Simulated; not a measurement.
# What moves the field gradients of Ba4NaBi3O12?

Cell of run 1: a computed structure from the Materials Project (it need not be an observed phase).

Space group Im-3m (No. 229); a = 8.6993 Å.

| site | Wyckoff | site symmetry | x | y | z |
| --- | --- | --- | --- | --- | --- |
| Na | 2a | m-3m | 0.0000 | 0.0000 | 0.0000 |
| Ba | 8c | .-3m | 0.2500 | 0.7500 | 0.2500 |
| Bi | 6b | 4/mm.m | 0.0000 | 0.5000 | 0.0000 |
| O9 | 12e | 4m.m | 0.0000 | 0.0000 | 0.7349 |
| O10 | 12d | -4m.2 | 0.5000 | 0.2500 | 0.0000 |

One atom of each set is listed; the run and its k-mesh use a cell of 20 atoms with edges of 7.53, 7.53, 7.53 Å.

All runs are DFT with the program (plane waves and PAW, scalar-relativistic unless spin–orbit coupling is named, Γ-centred meshes, Fermi–Dirac smearing where given) in this cell.

Run 1: PBE, atoms as given; 420 eV, 4×4×4 k-points, smearing 0.02 eV.
Run 2: r2SCAN, atoms as given; 500 eV, 4×4×4 k-points, smearing 0.02 eV.
Run 3: PBE with spin–orbit coupling, atoms as given; 420 eV, 4×4×4 k-points, smearing 0.02 eV.

| run | Ba V_zz (η) | Bi V_zz (η) | O9 V_zz (η) | O10 V_zz (η) |
| --- | --- | --- | --- | --- |
| 1 | -1.09 (0.00) | -42.0 (0.00) | 14.47 (0.00) | 12.04 (0.00) |
| 2 | -1.31 (0.00) | -45.3 (0.00) | 15.12 (0.00) | 12.25 (0.00) |
| 3 | ? | ? | ? | ? |

V_zz in 10²¹ V/m²; 4 of the 5 sets of like atoms are followed.

Task: Estimate the row of run 3.

Result: Ba: -1.01 (0.00); Bi: -40.7 (0.00); O9: 14.71 (0.00); O10: 12.40 (0.00). It lies nearest to run 1, from whose tensors on these sites it differs by 1.22 at most (largest principal value of the difference, on Bi). Taken one at a time, the functional (r2SCAN with its higher cutoff) moves the tensors on these sites by up to 3.38 (largest principal value of the change, on Bi), spin–orbit coupling by 1.22 (Bi).

In runs 1, 3 the gap is small for the k-mesh or the smearing, and small gradients can still move by 0.1 × 10²¹ V/m² or more. In runs 1, 2, 3 the atoms aren't at the calculated equilibrium (largest force 0.30, 0.70, 0.31 eV/Å). The cell isn't the equilibrium one in run 2 (calculated pressure -5 GPa), and the entry's cell may itself be off.

Timing: 3 timed runs behind this (inputs of 20 atoms) took 41 s to 4.6 min of wall time each, on one thread of Intel Xeon Platinum 8175M (Skylake/Cascade Lake). Launch command: `dft run input.yaml --threads 1 --pin off --max-ram 2560MiB --backend cpu --events-out ev --progress --plain --runs-dir out`. The hosts were shared, so the times are rough. The program was a development build.
